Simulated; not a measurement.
# Ta2O5 (P2/m): settings compared

Aim: see how the results for Ta2O5 move with the level of theory and the settings. Levels: PBE, BLYP. Tasks: relaxation of the atoms, relaxation of cell and atoms, single point.

Program: an electronic-structure code. These are calculated values, not measurements. Logs are shortened: lines on timing, memory, paths and dates and some standing lists are left out, and cuts for length are marked.

**1. The crystal as given**

Symmetry: P2/m, No. 10, monoclinic system. The conventional cell has a = 3.841 Å, b = 3.863 Å, c = 6.778 Å, α = 90.00°, β = 105.57°, γ = 90.00°. Ta (site symmetry m) is surrounded by 5 O at 1.90 to 2.00 Å. O (site symmetry 2/m) has 2 Ta at 1.90 Å as nearest neighbours. O (site symmetry m) has 3 Ta at 1.98 to 2.21 Å as nearest neighbours. Around O (site symmetry m) lie 2 Ta at 1.93 Å.

The cell comes from a database or a generator and needn't be the stable form of this composition.

**2. Relaxation of the atoms, PBE (strained by +1 %)**

The input, input.yaml:

```yaml
crystal:
  lattice:
    - [3.8414080139, 0.0, 0.0]
    - [0.0, 3.86271575, 0.0]
    - [-1.8189421445, 0.0, 6.5942490143]
  atoms:
    - { symbol: Ta, position: [0.35046927, 0.0, 0.20868547] }
    - { symbol: Ta, position: [0.64953073, 0.0, 0.79131453] }
    - { symbol: O, position: [0.5, 0.0, 0.5] }
    - { symbol: O, position: [0.81023943, 0.0, 0.12937875] }
    - { symbol: O, position: [0.18976057, 0.0, 0.87062125] }
    - { symbol: O, position: [0.3378757, 0.5, 0.20167071] }
    - { symbol: O, position: [0.6621243, 0.5, 0.79832929] }
hamiltonian:
  xc: pbe
  pseudopotentials: { kind: paw }
kpoints:
  mp_grid: { grid: [5, 5, 3] }
scf:
  occupations: { method: fermi_dirac, width: 0.05 }
output:
  forces: true
  stress: true
  eigenvalues: true
relax:
  f_tol: 0.01
  max_steps: 40
```

Potentials or basis: built-in PAW.

The run is started by

```bash
> dft run input.yaml --threads 4 --pin off --max-ram 11264MiB --backend cpu --events-out ev --progress --plain --runs-dir out
```

What it wrote:

```text
Warning: output.stress: scf.convergence.dr2_threshold = 1e-7 eV (the SCF's general default) is looser than the 7e-10 eV advised for a printed stress (1e-10 eV for each atom of the cell: 7). What an SCF threshold leaves in a stress goes as its square root, and in the free energy as the threshold itself, and one threshold admits the most on a small cell: of the crystals measured, under no hybrid functional and no lock of the moments, on runs that ended without the residual-converged pass, on stresses that held no estimate of that error, the worst erred by over 100 MPa in a component at 1e-7 eV an atom and by under 5 at 1e-10. Every solve of this run answers to scf.convergence.dr2_threshold, and the tensor of one is reported: a single SCF on the reported geometry and on this run's grids (its basis.xc_grid and basis.ecutrho_ratio typed), with scf.convergence.dr2_threshold at 7e-10 eV or tighter, prints it and tightens no other solve. Else set scf.convergence.dr2_threshold to 7e-10 eV or tighter. The threshold is an SCF's pass mark: one that does not reach it within its budget of iterations ends unconverged, or closes short of it on a stop that the run arms, and scf.convergence.dr2_threshold's page says what that costs each kind of run
Warning: RAYON_NUM_THREADS=4 ignored (pool sized by the plan → 4); use --threads N
Engine: dft, aarch64-unknown-linux-gnu
Pseudopotentials: kind: paw
Pseudopotential: Ta, paw, valence charge 13, recommended cutoff 420 eV (normal), Ta.paw
Pseudopotential: O, paw, valence charge 6, recommended cutoff 420 eV (normal), O.paw
Functional definition: PBE
  parameter kappa = 0.804
  parameter beta = 0.06672455060314922
  exchange = pbe_x(kappa = kappa, mu = beta*pi^2/3)
  correlation = pbe_c(beta = beta)
Crystal: 7 atoms, lattice volume = 97.847 Å³
Basis set: ecut = 420 eV, 1951 PW (Γ), exchange–correlation on 54×54×96 points (8 copies of the dense FFT grid, shifted against one another)
Bands: 35, of which v1, the nominal top of the filled ones, is band 28 counted from 1 (27 counted from 0)
Symmetry: 4 space group operations
Space group: P2/m (ITA 10), of the structure as read, at distance tolerance 4.6e-5 Å
k-points: 24 of 75
Non-local potential: Ta, projectors of the file, l = 0: 3, l = 1: 2, l = 2: 2, l = 3: 1
Non-local potential: O, projectors of the file, l = 0: 2, l = 1: 2, l = 2: 1
PAW form: soft (Blöchl's): semilocal exchange-correlation on the pseudo side does not see the compensation charge
PAW one-centre angular grid: Ta, 590 points (default); XC on 64 Gauss nodes
PAW one-centre angular grid: O, 110 points (default); XC on 64 Gauss nodes
Initial density: superposition of atomic densities (neutral atoms: chi_scale 0, normalization atom), corrected by the library's trained network
Initial wavefunctions: pseudopotential atomic-orbital guess
Functional: x = pbe(κ = 0.804, μ = 0.2195149727645171), c = pbe(β = 0.06672455060314922)
SCF iter   1: F=—  HF=-22709.183709 eV  |F-HF|=—  |Δ(HF+E_count)|=         —  Δρ=3.53e-3  dr2=7.64e-3  ethr=1.77e-3  ⟨swp⟩=5.8  Hψ=3516  notcnv=0
preconditioner: auto → Resta (q_TF=auto, 2.486 Å⁻¹)  ε∞=5.4  [insulator: Δε(μ)=2.382 eV  Ē_g=11.357 eV  σ=0.050 eV  W_gap=1.00  n_scr=26 (ndim 8)  ℏωp=23.7 eV  f_vac=0.159  D(μ)=0.00/eV (n_scr^D=0)  ε∞_Penn≈5.4]
SCF iter   2: F=—  HF=-22709.183605 eV  |F-HF|=—  |Δ(HF+E_count)|=   1.04e-4  Δρ=1.52e-3  dr2=1.27e-3  ethr=1.36e-5  ⟨swp⟩=2.0  Hψ=1442  notcnv=0  defer=5
SCF iter   3: F=—  HF=-22709.183000 eV  |F-HF|=—  |Δ(HF+E_count)|=   6.05e-4  Δρ=7.90e-4  dr2=3.52e-4  ethr=2.27e-6  ⟨swp⟩=2.1  Hψ=1158  notcnv=0  defer=5
[... 52 lines left out ...]
E sigma→0 (E₀):  -22709.187146 eV
Fermi energy:    8.106115 eV
--- Per-component energies (eV) ---
  E_band       = -553.099617
  E_kinetic    = 1600.128837
  E_local      = -4426.706502  (includes V_loc(G=0)·N_el)
  E_nonlocal   = 268.495456
  E_hartree    = 1642.360594
  E_xc         = -802.518014
  E_vxc        = -874.153897  (∫ρ·V_xc dr)
  E_paw        = -17584.632766  (= ΣΔE_a)
  E_vpaw       = -405.596999  (= ΣTr[D̂ρ^β])
  E_aug_tail   = 0.012427  (compensation charges beyond the density's cutoff)
  E_ewald      = -3406.327178
  E_smearing   = -0.000000  (= −TS)
  E_closure    = 0.000000  (closes the sum)
  Σ components = -22709.187146   (vs F -22709.187146, Δ=0.00e0)
--- Forces (eV/Å), atoms counted from 1 ---
  atom   1  Ta    -0.00498759    -0.00000000     0.00104088
  atom   2  Ta     0.00498759     0.00000000    -0.00104088
  atom   3  O      0.00000000     0.00000000    -0.00000000
  atom   4  O      0.00540903    -0.00000000     0.00274698
  atom   5  O     -0.00540903     0.00000000    -0.00274698
  atom   6  O      0.00201124     0.00000000     0.00352035
  atom   7  O     -0.00201124    -0.00000000    -0.00352035
  max |Σ_I F_I| component: 4.34e-19 eV/Å
--- Stress (GPa, compression-positive) ---
        1.918984       0.000000       0.008814
        0.000000       4.034345      -0.000000
        0.008814      -0.000000       0.196503
  P = ⅓ Tr σ = 2.0499 GPa (20.499 kbar)
--- Band table (eV; the first three rows and the last of 24) ---
  k-point 0: bands = ["-60.8355", "-60.8286", "-27.5952", "-27.4211", "-27.3740", "-27.3692", "-27.2558", "-27.2379", "-11.4127", "-10.6256", "-10.0715", "-10.0118", "-9.9816", "1.9936", "1.9937", "2.0969", "3.8037", "3.8089", "4.4527", "4.5622", "4.8895", "5.2377", "5.4881", "5.9077", "6.0403", "6.1189", "6.3118", "6.3458", "9.3343", "9.6728", "9.7713", "11.3301", "11.4073", "12.2374", "12.8458"]
  k-point 1: bands = ["-60.8352", "-60.8288", "-27.5492", "-27.4254", "-27.4182", "-27.3689", "-27.2536", "-27.2401", "-11.2939", "-10.6294", "-10.2296", "-10.0557", "-9.9017", "1.1832", "1.9567", "3.1286", "3.9014", "4.1739", "4.2923", "4.3632", "4.7103", "5.2932", "5.6596", "5.9527", "6.0209", "6.0441", "6.1861", "6.2404", "9.3018", "9.7058", "9.7716", "11.2722", "11.4591", "12.8031", "12.8445"]
  k-point 2: bands = ["-60.8353", "-60.8284", "-27.5932", "-27.4193", "-27.3723", "-27.3675", "-27.2985", "-27.2797", "-11.3538", "-10.5956", "-9.9884", "-9.6521", "-9.5748", "2.0026", "2.0158", "2.1277", "3.0149", "3.6705", "3.8149", "3.9624", "4.5727", "4.8521", "5.0474", "5.3056", "5.3095", "5.6411", "5.7534", "6.1644", "10.4453", "10.7789", "10.8442", "11.4508", "11.8754", "12.6618", "12.8589"]
  k-point 23: bands = ["-60.8317", "-60.8295", "-27.5802", "-27.5390", "-27.4362", "-27.3817", "-27.3555", "-27.3479", "-10.4805", "-9.9883", "-9.7930", "-8.7710", "-8.7227", "0.9229", "1.6412", "1.7064", "1.9948", "2.0773", "2.1740", "2.4458", "2.8846", "3.2926", "4.1875", "4.6149", "4.9509", "6.1824", "6.7516", "6.8669", "10.1490", "11.7938", "12.2766", "12.7610", "13.0956", "13.3952", "14.0636"]
--- Relaxed structure (6 steps of the walk, 6 accepted, 0 SCFs on fresh bases) ---
  F+E_penalty+E_count = -22709.18714555 eV   max|allowed force component| = 5.409e-3 eV/Å
  atoms:
    - { symbol: Ta, position: [0.35355300831766046, 3.739460917595158e-35, 0.21002114369387018] }
    - { symbol: Ta, position: [0.6464469916823395, -3.739460917595158e-35, 0.7899788563061297] }
    - { symbol: O, position: [0.5, -9.000596561256011e-56, 0.5] }
    - { symbol: O, position: [0.8100328578746039, 4.985947890126877e-35, 0.1289725952959026] }
    - { symbol: O, position: [0.1899671421253961, -4.985947890126877e-35, 0.8710274047040976] }
    - { symbol: O, position: [0.3357872901852089, 0.5, 0.20344403662784813] }
    - { symbol: O, position: [0.664212709814791, 0.5, 0.7965559633721518] }
```

It took 7.5 s on 4 threads of Arm Neoverse V2, shared host; peak memory 0.43 GiB.

Results:

```yaml
Free_energy: -22709.1871 eV
Energy_gained_by_relaxing: 0.6 meV/atom
Ionic_steps: 6
Pressure_after_relaxing: 2.0 GPa
Largest_force_after_relaxing: 0.006 eV/Å
Band_gap_on_the_k_mesh: 2.43 eV, indirect (least direct gap 2.99 eV)
```

Forces in eV/Å, atoms in the order of the input:
```
Ta  -0.005  0.000  0.001
Ta   0.005  0.000 -0.001
O    0.000  0.000  0.000
O    0.005  0.000  0.003
O   -0.005  0.000 -0.003
O    0.002  0.000  0.004
O   -0.002  0.000 -0.004
```

Stress tensor (GPa, compression positive):
```
1.92 0.00 0.01
0.00 4.03 0.00
0.01 0.00 0.20
```

Step by step:
```tsv
step	energy change (eV)	largest force (eV/Å)
1	0.0000	0.3716
2	-0.0035	0.0624
3	-0.0036	0.0344
4	-0.0038	0.0361
5	-0.0039	0.0061
6	-0.0039	0.0061
```

Final structure:
```
Ta O
1.0
     3.84141    0.00000    0.00000
     0.00000    3.86272    0.00000
    -1.81894    0.00000    6.59425
Ta O
2 5
Direct
  0.35355 0.00000 0.21002
  0.64645 0.00000 0.78998
  0.50000 0.00000 0.50000
  0.81003 0.00000 0.12897
  0.18997 0.00000 0.87103
  0.33579 0.50000 0.20344
  0.66421 0.50000 0.79656
```

Caveat: odd divisions of the mesh miss points on the zone boundary, where band edges often lie, so the gap on the mesh can be too wide; the pressure holds a Pulay correction of +0.6 GPa for the finite cutoff; spin-orbit coupling is left out, which moves the levels of the heavy elements; the thresholds are loose for stress. A k mesh can miss the band edges.

**3. Relaxation of cell and atoms, BLYP**

input.yaml: that of step 2 with these lines changed.

```diff
@@ -4,3 +4,3 @@
     - [0.0, 3.86271575, 0.0]
-    - [-1.8189421445, 0.0, 6.5942490143]
+    - [-1.8189421445, 0.0, 6.5289594201]
   atoms:
@@ -14,3 +14,3 @@
 hamiltonian:
-  xc: pbe
+  xc: blyp
   pseudopotentials: { kind: paw }
@@ -27 +27,2 @@
   max_steps: 40
+  cell: { stress_tol: 0.05 }
```

Potentials or basis: built-in PAW.

The run is started by

```bash
> dft run input.yaml --threads 4 --pin off --max-ram 11264MiB --backend cpu --events-out ev --progress --plain --runs-dir out
```

It took 14 s on 4 threads of Arm Neoverse V2, shared host; peak memory 0.43 GiB.

The run converged. Its results:

| Property | Result |
| --- | --- |
| Free energy | -22767.7945 eV |
| Relaxed volume | 14.41 Å³/atom |
| Relaxed cell | a = 3.887 Å, b = 3.910 Å, c = 6.912 Å, α = 90.00°, β = 106.22°, γ = 90.00° |
| Space group after relaxing (to 0.05 Å) | Cmmm (No. 65) |
| Energy gained by relaxing | 15.7 meV/atom |
| Ionic steps | 10 |
| Pressure after relaxing | 0.0 GPa |
| Band gap on the k mesh | 2.32 eV, indirect (least direct gap 2.82 eV) |

Step by step:
| step | energy change (eV) | largest force (eV/Å) | volume (Å³) |
| --- | --- | --- | --- |
| 1 | 0.0000 | 0.1165 | 96.88 |
| 2 | -0.0824 | 0.0379 | 101.24 |
| 3 | -0.0872 | 0.0116 | 100.71 |
| 4 | -0.0874 | 0.0774 | 100.68 |
| 5 | -0.0876 | 0.0355 | 100.65 |
| 6 | -0.0877 | 0.0006 | 100.68 |
| 7 | -0.1099 | 0.0013 | 100.68 |
| 8 | -0.1094 | 0.0037 | 100.84 |
| 9 | -0.1094 | 0.0014 | 100.86 |
| 10 | -0.1102 | 0.0016 | 100.86 |

Final structure:
```
CELL_PARAMETERS angstrom
3.88691 0.00000 -0.02649
0.00000 3.90992 0.00000
-1.88551 0.00000 6.64951
ATOMIC_POSITIONS crystal
Ta 0.35477 0.00000 0.21019
Ta 0.64523 0.00000 0.78981
O 0.50000 0.00000 0.50000
O 0.81454 0.00000 0.13016
O 0.18546 0.00000 0.86984
O 0.35101 0.50000 0.20500
O 0.64899 0.50000 0.79500
```

Levels at points of the mesh, in eV from the valence-band top:
```
           k point  band 26  band 27  band 28  band 29  band 30  band 31
(0.00, 0.00, 0.00)    -0.67    -0.55    -0.48     2.34     2.67     2.80
```

Caveat: odd divisions of the mesh miss points on the zone boundary, where band edges often lie, so the gap on the mesh can be too wide; the plane-wave basis is chosen anew once the cell has moved, so the energies of steps on either side of that aren't comparable; the pressure holds a Pulay correction of +0.7 GPa for the finite cutoff; spin-orbit coupling is left out, which moves the levels of the heavy elements; the PAW data sets come from PBE, with cores solved anew for the run's functional, which leaves a small shift of forces and pressure. A k mesh can miss the band edges.

**4. Single point, PBE**

input.yaml: that of step 3 with these lines changed.

```diff
@@ -14,8 +14,8 @@
 hamiltonian:
-  xc: blyp
+  xc: pbe
   pseudopotentials: { kind: paw }
 kpoints:
-  mp_grid: { grid: [5, 5, 3] }
+  mp_grid: { grid: [7, 7, 4] }
 scf:
-  occupations: { method: fermi_dirac, width: 0.05 }
+  occupations: { method: gaussian, width: 0.011 }
 output:
@@ -24,5 +24,5 @@
   eigenvalues: true
-relax:
-  f_tol: 0.01
-  max_steps: 40
-  cell: { stress_tol: 0.05 }
+  write_density: true
+  write_potential: true
+  elf: true
+  volumetric_format: npy
```

The run is started by

```bash
> dft run input.yaml --threads 4 --pin off --max-ram 11264MiB --backend cpu --events-out ev --progress --plain --runs-dir out
```

Run time: 3.5 s. Hardware: 4 threads of Arm Neoverse V2, shared host; peak memory 0.47 GiB.

It converged, with:

```
Free energy            : -22709.1783 eV
Pressure               : 4.2 GPa
Largest force          : 0.069 eV/Å
Band gap on the k mesh : 2.33 eV, indirect (least direct gap 2.92 eV)
```

Forces in eV/Å, atoms in the order of the input:
```
Ta   0.021  0.000 -0.023
Ta  -0.021  0.000  0.023
O    0.000  0.000  0.000
O    0.006  0.000  0.069
O   -0.006  0.000 -0.069
O    0.006  0.000  0.031
O   -0.006  0.000 -0.031
```

Stress tensor (GPa, compression positive):
```
3.85 0.00 0.00
0.00 4.61 0.00
0.00 0.00 4.04
```

Levels at points of the mesh, in eV from the valence-band top:
```csv
k point,band 25,band 26,band 27,band 28,band 29,band 30,band 31,band 32
"(0.00, 0.00, 0.00)",-0.87,-0.76,-0.56,-0.54,2.37,2.76,2.91,4.43
"(0.00, 0.00, -0.50)",-0.86,-0.81,-0.72,-0.72,2.33,2.80,2.87,4.27
```

Caveat: odd divisions of the mesh miss points on the zone boundary, where band edges often lie, so the gap on the mesh can be too wide; the pressure holds a Pulay correction of +0.6 GPa for the finite cutoff; spin-orbit coupling is left out, which moves the levels of the heavy elements.

**5. The runs side by side**

```csv
task,level,cell,k mesh,smearing,gap on the mesh (eV),pressure (GPa),largest force (eV/Å)
relaxation of the atoms,PBE,atoms relaxed from: strained by +1 %,5 × 5 × 3,fermi-dirac 0.05 eV,2.43,2.0,0.01
relaxation of cell and atoms,BLYP,relaxed,5 × 5 × 3,fermi-dirac 0.05 eV,2.32,0.0,-
single point,PBE,as given,7 × 7 × 4,gaussian 0.011 eV,2.33,4.2,0.07
```

Alike in all rows: potentials or basis built-in PAW; no spin polarisation; cutoff (eV) 420.

Caveats: odd divisions of the mesh miss points on the zone boundary, where band edges often lie, so the gap on the mesh can be too wide; spin-orbit coupling is left out, which moves the levels of the heavy elements; the thresholds are loose for stress (some runs); the plane-wave basis is chosen anew once the cell has moved, so the energies of steps on either side of that aren't comparable (some runs); the PAW data sets come from PBE, with cores solved anew for the run's functional, which leaves a small shift of forces and pressure (some runs).

Total energies depend on the potentials used, so only differences within one code and one set of settings carry meaning.
